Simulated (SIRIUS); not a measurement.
# LaP (Fm-3m) in SIRIUS: equation of state, part 2 of 2

SIRIUS 7.10.0.

## 3. Single point, PBEsol, 26.25 Å³/atom (volume scaled by 0.96)

Contents of sirius.json:

```json
{
  "control": {
    "processing_unit": "cpu",
    "verbosity": 2,
    "num_bands_to_print": 15,
    "print_forces": true,
    "print_stress": true
  },
  "parameters": {
    "electronic_structure_method": "pseudopotential",
    "xc_functionals": ["XC_GGA_X_PBE_SOL", "XC_GGA_C_PBE_SOL"],
    "gk_cutoff": 10.5,
    "pw_cutoff": 21.0,
    "ngridk": [8, 8, 8],
    "shiftk": [0, 0, 0],
    "smearing": "fermi_dirac",
    "smearing_width": 0.0018374661,
    "num_bands": 15,
    "num_mag_dims": 0,
    "num_dft_iter": 100,
    "energy_tol": 1e-08,
    "density_tol": 1e-06
  },
  "iterative_solver": {
    "type": "davidson",
    "min_tolerance": 1e-09,
    "tolerance_scale": [0.1, 0.25]
  },
  "mixer": {
    "type": "anderson",
    "beta": 0.7,
    "max_history": 8
  },
  "settings": {
    "tol_ne": 1e-10,
    "pseudo_grid_cutoff": 6.5
  },
  "unit_cell": {
    "lattice_vectors": [
      [0.0, 5.615860789864, 5.615860789864],
      [5.615860789864, 0.0, 5.615860789864],
      [5.615860789864, 5.615860789864, 0.0]
    ],
    "atom_coordinate_units": "lattice",
    "atom_types": ["La", "P"],
    "atom_files": {
      "La": "La.json",
      "P": "P.json"
    },
    "atoms": {
      "La": [
        [0.0, 0.0, 0.0]
      ],
      "P": [
        [0.5, 0.5, 0.5]
      ]
    }
  }
}
```

Potentials or basis: PseudoDojo 0.4.1 PBEsol standard (scalar relativistic).

Started as:

```console
upf_to_json La.upf
upf_to_json P.upf
OMP_NUM_THREADS=1 sirius.scf --input=sirius.json --output=out.json --task=0
```

Log:

```text
[info] SIRIUS version : 7.10.0
[info] number of MPI ranks           : 1
[info] MPI grid                      : 1 1
[info] maximum number of OMP threads : 1
[fft] FFT context for density and potential
[fft] =====================================
[fft]   comm size                             : 1
[fft]   plane wave cutoff                     : 21
[fft]   grid size                             : 60 60 60   total : 216000
[fft]   grid limits                           : -29 30   -29 30   -29 30
[fft]   number of G-vectors within the cutoff : 27685
[fft]   local number of G-vectors             : 27685
[fft]   number of G-shells                    : 1434
[fft] FFT context for coarse grid
[fft] =====================================
[fft]   comm size                             : 1
[fft]   plane wave cutoff                     : 21
[fft]   grid size                             : 60 60 60   total : 216000
[fft]   grid limits                           : -29 30   -29 30   -29 30
[fft]   number of G-vectors within the cutoff : 27685
[fft]   local number of G-vectors             : 27685
[fft]   number of G-shells                    : 1434
[unit cell] lattice vectors
[unit cell]   a1 :       0.0000000000      5.6158607899      5.6158607899
[unit cell]   a2 :       5.6158607899      0.0000000000      5.6158607899
[unit cell]   a3 :       5.6158607899      5.6158607899      0.0000000000
[unit cell] reciprocal lattice vectors
[unit cell]   b1 :      -0.5594142681      0.5594142681      0.5594142681
[unit cell]   b2 :       0.5594142681     -0.5594142681      0.5594142681
[unit cell]   b3 :       0.5594142681      0.5594142681     -0.5594142681
[unit cell] unit cell volume :       354.22482677 [a.u.^3]
[unit cell] 1/sqrt(omega)    :         0.05313253
[unit cell] MT volume        :         0.00000000 ( 0.00%)
[unit cell] IT volume        :       354.22482677 (100.00%)
[unit cell] number of atom types : 2
[unit cell] type id : 0 symbol : La mt_radius :  18.110000 num_atoms : 1
[unit cell] type id : 1 symbol :  P mt_radius :  12.970000 num_atoms : 1
[unit cell] total number of atoms : 2
[unit cell] number of symmetry classes : 2
[unit cell] number of PAW atoms : 0
[unit cell] atom id  type id  class id             position                      vector_field
[unit cell] ------------------------------------------------------------------------------------------
[unit cell]      0        0        0      0.00000   0.00000   0.00000      0.00000   0.00000   0.00000
[unit cell]      1        1        1      0.50000   0.50000   0.50000      0.00000   0.00000   0.00000
[unit cell] atom id         position (Cartesian, a.u.)
[unit cell] ---------------------------------------------
[... 396 lines left out ...]
[find] one-electron contribution      :      -0.63956616 (Ha),      -1.27913232 (Ry)
[find] hartree contribution           :       4.03568750
[find] xc contribution                :     -10.40905499
[find] ewald contribution             :     -35.13532964
[find] PAW contribution               :       0.00000000
[find] smearing (-TS)                 :      -0.00012384
[find] SCF correction                 :       0.00000027
[find] Total energy                   :     -42.14826302 (Ha),     -84.29652604 (Ry)
[find] Free energy (E-TS)             :     -42.14838685 (Ha),     -84.29677371 (Ry)
[find] band gap (eV)                  :       0.00000000
[find] Efermi                         :       0.34707640
[ground_state] === stress tensor components [kbar] ===
[ground_state] === stress_kin ===
[ground_state] -6116.100150    0.000000    0.000000
[ground_state]     0.000000-6116.100150   -0.000000
[ground_state]     0.000000   -0.000000-6116.100150
[ground_state] === stress_har ===
[ground_state] -1117.313082    0.000000    0.000000
[ground_state]     0.000000-1117.313082   -0.000000
[ground_state]     0.000000   -0.000000-1117.313082
[ground_state] === stress_ewald ===
[ground_state]  9727.503299   -0.000000   -0.000000
[ground_state]    -0.000000 9727.503299    0.000000
[ground_state]    -0.000000    0.000000 9727.503299
[ground_state] === stress_vloc ===
[ground_state]  1372.114922   -0.000000    0.000000
[ground_state]    -0.000000 1372.114922    0.000000
[ground_state]     0.000000    0.000000 1372.114922
[ground_state] === stress_xc ===
[ground_state] -1573.502937    0.000000   -0.000000
[ground_state]     0.000000-1573.502937   -0.000000
[ground_state]    -0.000000   -0.000000-1573.502937
[ground_state] === stress_core ===
[ground_state]  3750.755296   -0.000000    0.000000
[ground_state]    -0.000000 3750.755296    0.000000
[ground_state]     0.000000    0.000000 3750.755296
[ground_state] === stress_nonloc ===
[ground_state] -6056.317858    0.000000    0.000000
[ground_state]     0.000000-6056.317858   -0.000000
[ground_state]     0.000000   -0.000000-6056.317858
[ground_state] === stress_us_nl ===
[ground_state] -6056.317858    0.000000    0.000000
[ground_state]     0.000000-6056.317858   -0.000000
[ground_state]     0.000000   -0.000000-6056.317858
[ground_state] === stress_total ===
[ground_state]   -12.860510   -0.000000    0.000000
[ground_state]    -0.000000  -12.860510    0.000000
[ground_state]     0.000000    0.000000  -12.860510
[ground_state] ==== total Forces in Ha/bohr =====
[ground_state] atom:    0, force:       0.0000000      0.0000000      0.0000000
[ground_state] atom:    1, force:       0.0000000      0.0000000      0.0000000
[ground_state] ==== ultrasoft contribution from Qij =====
[ground_state] atom:    0, force:       0.0000000      0.0000000      0.0000000
[ground_state] atom:    1, force:       0.0000000      0.0000000      0.0000000
[ground_state] ==== non-local contribution from Beta-projector =====
[ground_state] atom:    0, force:       0.0000000      0.0000000      0.0000000
[ground_state] atom:    1, force:       0.0000000      0.0000000      0.0000000
[ground_state] ==== contribution from local potential =====
[ground_state] atom:    0, force:       0.0000000      0.0000000      0.0000000
[ground_state] atom:    1, force:       0.0000000      0.0000000      0.0000000
[ground_state] ==== contribution from core density =====
[ground_state] atom:    0, force:       0.0000000      0.0000000      0.0000000
[ground_state] atom:    1, force:       0.0000000      0.0000000      0.0000000
[ground_state] ==== Ewald forces from ions =====
[ground_state] atom:    0, force:       0.0000000      0.0000000      0.0000000
[ground_state] atom:    1, force:       0.0000000      0.0000000      0.0000000
[~DFT_ground_state] local op. applied: 29914
[~DFT_ground_state] evp. work count: 9463.86
[~DFT_ground_state] number of iterative solver steps: 4745
```

Results:

* Free energy: -1146.9160 eV
* Pressure: 1.3 GPa
* Band gap on the k mesh: none (metal or under the smearing width)

## 4. Single point, PBEsol, 26.79 Å³/atom (volume scaled by 0.98)

Edit sirius.json of step 3 so:

```diff
@@ -39,5 +39,5 @@
     "lattice_vectors": [
-      [0.0, 5.615860789864, 5.615860789864],
-      [5.615860789864, 0.0, 5.615860789864],
-      [5.615860789864, 5.615860789864, 0.0]
+      [0.0, 5.654592088147, 5.654592088147],
+      [5.654592088147, 0.0, 5.654592088147],
+      [5.654592088147, 5.654592088147, 0.0]
     ],
```

Started as:

```console
upf_to_json La.upf
upf_to_json P.upf
OMP_NUM_THREADS=1 sirius.scf --input=sirius.json --output=out.json --task=0
```

It converged, with:

| Property | Result |
| --- | --- |
| Free energy | -1146.9192 eV |
| Pressure | -0.3 GPa |
| Band gap on the k mesh | none (metal or under the smearing width) |

## 5. Single point, PBEsol, 27.34 Å³/atom

Edit sirius.json of step 4 so:

```diff
@@ -39,5 +39,5 @@
     "lattice_vectors": [
-      [0.0, 5.654592088147, 5.654592088147],
-      [5.654592088147, 0.0, 5.654592088147],
-      [5.654592088147, 5.654592088147, 0.0]
+      [0.0, 5.692799950435, 5.692799950435],
+      [5.692799950435, 0.0, 5.692799950435],
+      [5.692799950435, 5.692799950435, 0.0]
     ],
```

Started as:

```console
upf_to_json La.upf
upf_to_json P.upf
OMP_NUM_THREADS=1 sirius.scf --input=sirius.json --output=out.json --task=0
```

It converged, with:

```
Free energy            : -1146.9119 eV
Pressure               : -1.8 GPa
Band gap on the k mesh : none (metal or under the smearing width)
```

## 6. Single point, PBEsol, 27.89 Å³/atom (volume scaled by 1.02)

Edit sirius.json of step 5 so:

```diff
@@ -39,5 +39,5 @@
     "lattice_vectors": [
-      [0.0, 5.692799950435, 5.692799950435],
-      [5.692799950435, 0.0, 5.692799950435],
-      [5.692799950435, 5.692799950435, 0.0]
+      [0.0, 5.730501710997, 5.730501710997],
+      [5.730501710997, 0.0, 5.730501710997],
+      [5.730501710997, 5.730501710997, 0.0]
     ],
```

Potentials or basis: PseudoDojo 0.4.1 PBEsol standard (scalar relativistic).

Started as:

```console
upf_to_json La.upf
upf_to_json P.upf
OMP_NUM_THREADS=1 sirius.scf --input=sirius.json --output=out.json --task=0
```

The run converged. Its results:

```
Free energy            : -1146.8950 eV
Pressure               : -3.1 GPa
Band gap on the k mesh : none (metal or under the smearing width)
```

## 7. Single point, PBEsol, 28.43 Å³/atom (volume scaled by 1.04)

Edit sirius.json of step 6 so:

```diff
@@ -39,5 +39,5 @@
     "lattice_vectors": [
-      [0.0, 5.730501710997, 5.730501710997],
-      [5.730501710997, 0.0, 5.730501710997],
-      [5.730501710997, 5.730501710997, 0.0]
+      [0.0, 5.767713803835, 5.767713803835],
+      [5.767713803835, 0.0, 5.767713803835],
+      [5.767713803835, 5.767713803835, 0.0]
     ],
```

Started as:

```console
upf_to_json La.upf
upf_to_json P.upf
OMP_NUM_THREADS=1 sirius.scf --input=sirius.json --output=out.json --task=0
```

It converged, with:

| Quantity | Value |
| --- | --- |
| Free energy | -1146.8694 eV |
| Pressure | -4.3 GPa |
| Band gap on the k mesh | none (metal or under the smearing width) |

## 8. Single point, PBEsol, 28.98 Å³/atom (volume scaled by 1.06)

Edit sirius.json of step 7 so:

```diff
@@ -39,5 +39,5 @@
     "lattice_vectors": [
-      [0.0, 5.767713803835, 5.767713803835],
-      [5.767713803835, 0.0, 5.767713803835],
-      [5.767713803835, 5.767713803835, 0.0]
+      [0.0, 5.80445182486, 5.80445182486],
+      [5.80445182486, 0.0, 5.80445182486],
+      [5.80445182486, 5.80445182486, 0.0]
     ],
```

Started as:

```console
upf_to_json La.upf
upf_to_json P.upf
OMP_NUM_THREADS=1 sirius.scf --input=sirius.json --output=out.json --task=0
```

It converged, with:

| Item | Value |
| --- | --- |
| Free energy | -1146.8360 eV |
| Pressure | -5.4 GPa |
| Band gap on the k mesh | none (metal or under the smearing width) |

## 9. Equation of state, PBEsol

Potentials or basis: PseudoDojo 0.4.1 PBEsol standard (scalar relativistic).

No new run: the results of the series are fitted here.

What came out:

| Item | Value |
| --- | --- |
| Equilibrium volume | 26.68 Å³/atom |
| Bulk modulus | 77 GPa |
| Pressure derivative of the bulk modulus | 3.8 |

Energy against volume, from the lowest point:
| volume (Å³/atom) | energy (meV/atom) |
| --- | --- |
| 25.699 | 9.01 |
| 26.245 | 1.60 |
| 26.792 | 0.00 |
| 27.339 | 3.67 |
| 27.886 | 12.12 |
| 28.432 | 24.91 |
| 28.979 | 41.62 |
